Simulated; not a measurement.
The system is HfTe2.

```xyz
3
Lattice="3.9924 0.0000 0.0000 -1.9962 3.4575 0.0000 0.0000 0.0000 7.0324" Properties=species:S:1:pos:R:3 pbc="T T T"
Hf    0.0000    0.0000    0.0000
Te    1.9962    1.1525    5.2933
Te    0.0000    2.3050    1.7391
```

The cell is a database's computed one.

Program: an electronic-structure code. Alike in all runs: potentials or basis built-in PAW; cell as given; cutoff (eV) 420. Hardware: 2 threads of Intel(R) Xeon(R) Processor @ 2.50GHz (Skylake/Cascade Lake), on a shared host.

Task: Order these runs on this cell by their wall time, lowest first.
A. task band structure; level PBEsol; spin SOC, no magnetisation; k mesh 6 × 6 × 3; smearing fermi-dirac 0.05 eV; points for each segment of the path 14
B. task single point; level PBE; spin off; k mesh 8 × 8 × 4; smearing gaussian 0.025 eV
C. task band structure; level PBE; spin off; k mesh 8 × 8 × 4; smearing fermi-dirac 0.05 eV; points for each segment of the path 14

Result: B (9.2 s), C (25 s), A (150 s).
